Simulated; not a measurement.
**Y2Al3Si2: the relaxed cell by functional**

The starting cell is an entry of the Crystallography Open Database, a measured cell (1994, 293 K):

```
CELL_PARAMETERS angstrom
5.11000 -2.01770 0.00000
5.11000 2.01770 0.00000
-1.30337 0.00000 6.48737
ATOMIC_POSITIONS crystal
Y 0.62020 0.62020 0.32300
Y 0.37980 0.37980 0.67700
Al 0.30580 0.30580 0.13420
Al 0.69420 0.69420 0.86580
Al 0.00000 0.00000 0.00000
Si 0.09310 0.09310 0.64030
Si 0.90690 0.90690 0.35970
```

Atoms and cell were relaxed at zero pressure with plane-wave PAW DFT (one set of PAW datasets, made under PBE, for all functionals; 420 eV, r2SCAN 500 eV; 6×6×3 Γ-centred mesh, fermi-dirac occupations of width 0.100 eV; no spin polarisation, no spin-orbit coupling, no dispersion correction), keeping the symmetry (C2/m, No. 12).

Problem. How do the functionals compare with each other and with the entry?

Solution. The relaxed conventional cells:

```tsv
functional	a (Å)	b (Å)	c (Å)	β (°)	volume (Å³/atom)
LDA	10.026	3.980	6.510	100.80	18.23
PBEsol	10.104	4.011	6.565	100.81	18.67
PBE	10.206	4.044	6.631	101.01	19.19
r2SCAN	10.179	4.033	6.616	101.10	19.04
the entry	10.220	4.035	6.617	101.36	19.11
```

LDA gives the smallest volume and PBE the largest, 5.3 % more, the usual order, since LDA overbinds and PBE's gradient terms loosen the lattice. Against the entry's volume: LDA -4.6 %, PBEsol -2.3 %, PBE +0.4 %, r2SCAN -0.4 %; r2SCAN and PBE come about as near.

Caveats: each relaxation keeps the start's symmetry, so a distorted cell may lie lower; computed cells are at 0 K with fixed nuclei, while the entry holds thermal expansion, often some tenths of a per cent in volume and more in soft crystals.

Run times: 5 timed runs behind this (inputs of 7 atoms) took 19 to 75 s of wall time each (median 21 s), on 2 threads of Arm Neoverse V2. Launch command: `dft run input.yaml --threads 2 --pin off --max-ram 5632MiB --backend cpu --events-out ev --progress --plain --runs-dir out`. The hosts were shared, and the program was a development build.
